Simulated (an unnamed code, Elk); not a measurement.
KCl: strain and displacement

```
K Cl
1.0
     3.63400    0.00000    0.00000
     0.00000    3.63400    0.00000
     0.00000    0.00000    3.63400
K Cl
1 1
Direct
  0.00000 0.00000 0.00000
  0.50000 0.50000 0.50000
```

Atoms are numbered in the order listed.

The cell is COD entry 1000050, as deposited and not checked against the literature; nothing was relaxed.

Theory: DFT, PBE, all-electron APW+lo, Dirac cores, scalar-relativistic bands in Elk 11.2.3 with local patches.

The runs use a Γ-centred 7×7×7 k mesh, Fermi–Dirac smearing of 0.0136 eV, R·Kmax = 8 on the mean sphere radius, lmax = 10, no spin polarisation; local orbitals for empty d or f shells were added to the species files; the unnamed code's LAPW agrees with Elk's plain run of this crystal within 0.15 eV in the gap (where the two part, Elk's levels and gaps are left out).

Semilocal functionals give too small gaps.

x, y and z are the Cartesian axes of the cell as listed; fractional coordinates follow a strain, and an engineering shear is twice the off-diagonal strain component.

Vzz stands for the principal value of largest size of the field-gradient tensor, whatever its axis.

(1) One change gave: Vzz in 10²¹ V/m²: K1 0 → 0.42 (η = 0.00), Cl2 0 → 0.13 (η = 0.00); gap on the k mesh 5.63 → 5.63 eV. Which change was it?
A. equal xy, yz and zx engineering shear strains of +2 %
B. equal xy, yz and zx engineering shear strains of -2 %
C. equal xy, yz and zx engineering shear strains of -1 %
D. equal xy, yz and zx engineering shear strains of -3 %
E. equal xy, yz and zx engineering shear strains of +3 %
F. atom 1 (K) moved by (0.1000, 0.0000, 0.0000) Å

Results:

(1) A. For atom 1 (K) moved by (0.1000, 0.0000, 0.0000) Å: Vzz in 10²¹ V/m²: K1 0 → 0.06 (η = 0.00), Cl2 0 → 0.00 (η = 0.00); gap on the k mesh 5.63 → 5.63 eV. For equal xy, yz and zx engineering shear strains of -3 %: Vzz in 10²¹ V/m²: K1 0 → -0.75 (η = 0.00), Cl2 0 → -0.32 (η = 0.00); gap on the k mesh 5.63 → 5.63 eV. For equal xy, yz and zx engineering shear strains of -1 %: Vzz in 10²¹ V/m²: K1 0 → -0.23 (η = 0.00), Cl2 0 → -0.09 (η = 0.00); gap on the k mesh 5.63 → 5.63 eV. For equal xy, yz and zx engineering shear strains of -2 %: Vzz in 10²¹ V/m²: K1 0 → -0.48 (η = 0.00), Cl2 0 → -0.19 (η = 0.00); gap on the k mesh 5.63 → 5.63 eV. For equal xy, yz and zx engineering shear strains of +3 %: Vzz in 10²¹ V/m²: K1 0 → 0.62 (η = 0.00), Cl2 0 → 0.17 (η = 0.00); gap on the k mesh 5.63 → 5.63 eV.

Wall-clock times with 2 atoms in the input: unnamed code, 4.8 s, on one thread of Arm Neoverse N1 or Intel Xeon 6975P-C (Granite Rapids), where recorded. Each time covers all that its run computed. Some hosts were shared, so the times are rough. The unnamed code was a development build.
